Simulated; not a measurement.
Level of theory: DFT PBE, scalar-relativistic, plane waves, PAW. Settings: cutoff 420 eV, Γ-centred meshes no coarser than 0.19 Å⁻¹ for metals and 0.3 Å⁻¹ for insulators (2π included), Gaussian smearing.

These are static lattice energies at zero pressure. The comparison covers the computed candidates alone. The k mesh leaves about 4 meV/atom of noise in metals. No run is spin-polarised.

4 distinct structures were compared, and only named types are asked about.

Task: Which is lower for Mg2Ge, the Fe2P or the Ni2In structure, and by how much?

Result: The Fe2P structure, by 96 meV/atom. It takes 20.4 Å³/atom against 19.8.

Task: Which is lower for Mg2Ge, the fluorite or the Fe2P structure, and by how much?

Result: The fluorite structure, by 58 meV/atom. It takes 22.1 Å³/atom against 20.4.

Task: Which is lower for Mg2Ge, the Ni2In or the fluorite structure, and by how much?

Result: The fluorite structure, by 154 meV/atom. It takes 22.1 Å³/atom against 19.8.

Time and hardware: 8 of the runs behind this (PBE cell relaxation; inputs of 2 to 9 atoms) needed 13 s to 13 min of wall time each (median 31 s), on one thread of various Arm Neoverse and Intel Xeon processors (where recorded). Some hosts were shared, and the program was a development build.
